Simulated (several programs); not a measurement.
What each method gives for FeAsS (P2_1/c)

A 12-atom cell of FeAsS (P2_1/c) from a materials database, relaxed with r2SCAN in the unnamed code, was computed with several methods. It is monoclinic, P2_1/c (No. 14); a = 5.697 Å, b = 5.643 Å, c = 5.715 Å, β = 111.7° in the conventional setting, 14.22 Å³ an atom. Fe has 3 S at 2.18–2.21 Å and 3 As at 2.37–2.40 Å; As has 1 S at 2.37 Å and 3 Fe at 2.37–2.40 Å; S has 3 Fe at 2.18–2.21 Å and 1 As at 2.37 Å. Spin-unpolarised throughout; all numbers are computed.

```cif
data_structure
_symmetry_space_group_name_H-M 'P2_1/c'
_symmetry_Int_Tables_number 14
_cell_length_a 5.6973
_cell_length_b 5.6430
_cell_length_c 5.7148
_cell_angle_alpha 90.000
_cell_angle_beta 111.722
_cell_angle_gamma 90.000
_cell_volume 170.68
loop_
_atom_site_label
_atom_site_type_symbol
_atom_site_symmetry_multiplicity
_atom_site_Wyckoff_symbol
_atom_site_fract_x
_atom_site_fract_y
_atom_site_fract_z
_atom_site_occupancy
Fe1 Fe 4 e 0.71263 0.50869 0.20376 1
As1 As 4 e 0.14725 0.63041 0.37122 1
S1 S 4 e 0.34770 0.13032 0.67764 1
```

Gaps and times are for a single point on this cell; volume and bulk modulus come from each method's own relaxation or energy curve at fixed shape, which is too stiff where a cell has free coordinates or axes. Times are rough, from shared hosts (AMD EPYC 7R43 64-Core Processor; Arm Neoverse V2), and each method has its own mesh and cell size. A dagger marks a closed or tiny gap in a crystal that DFT finds insulating: a failure of the method or a wrong SCF state. A double dagger marks a value from a curve with shape and coordinates held. A star marks a curve whose lowest point is an end point. PM7 (MOPAC), GFN1-xTB (tblite), GFN2-xTB (tblite) treat a cluster of cells at its zone centre, which samples few k points: where these miss a band edge, the gap comes out too large for that reason alone. Gaps from k meshes are read at a limited set of points (mesh, symmetry points, PBE's band edges), so each method's own least gap may be somewhat smaller. xTB and the PM methods were fitted mostly to molecules, and can miss a solid's gap by electronvolts. Minimal bases can be far off for gaps. Times of the plane-wave ladder aren't listed, since it ran on unlike processors and cards. The open d shell was run without spin, which may not be the ground state of these methods, hybrids least of all. d marks a direct gap, i an indirect one (no mark: not told apart), a dash a value that wasn't computed or didn't pass its checks.

```
                              method              kind  gap (eV)  own volume (Å³/atom)  bulk modulus (GPa)  atoms computed  processor time
                              PBEsol         semilocal         –                 13.85                   –              12               –
light PBE (260 eV and a coarse mesh)  light plane-wave    0.70 i                     –                   –              12           6.4 s
                   GFN1-xTB (tblite)     tight binding      0.33                13.26‡                160‡         cluster               –
                   GFN2-xTB (tblite)     tight binding     0.00†                     –                   –         cluster               –
                      PBE/SZV (CP2K)       small basis    0.54 i               15.76*‡               139*‡              12               –
                                 PBE         semilocal    0.71 i                 14.45                147‡              12               –
                                 LDA         semilocal    0.70 i                 13.54                   –              12               –
                         PM7 (MOPAC)    semi-empirical      5.97                     –                   –         cluster               –
                              r2SCAN         semilocal    0.83 i                 14.22                156‡              12               –
                     PBE/DZVP (CP2K)       small basis    0.72 i                14.54‡                148‡              12               –
                            DDH-PBE0            hybrid    0.96 i                     –                   –              12               –
```

Volumes against r2SCAN's: PBEsol -2.7 %, PBE +1.6 %, LDA -4.8 %.

Runs without a result: GLLB-SC (GPAW) (single point).

The runs are scalar-relativistic, without spin-orbit coupling.
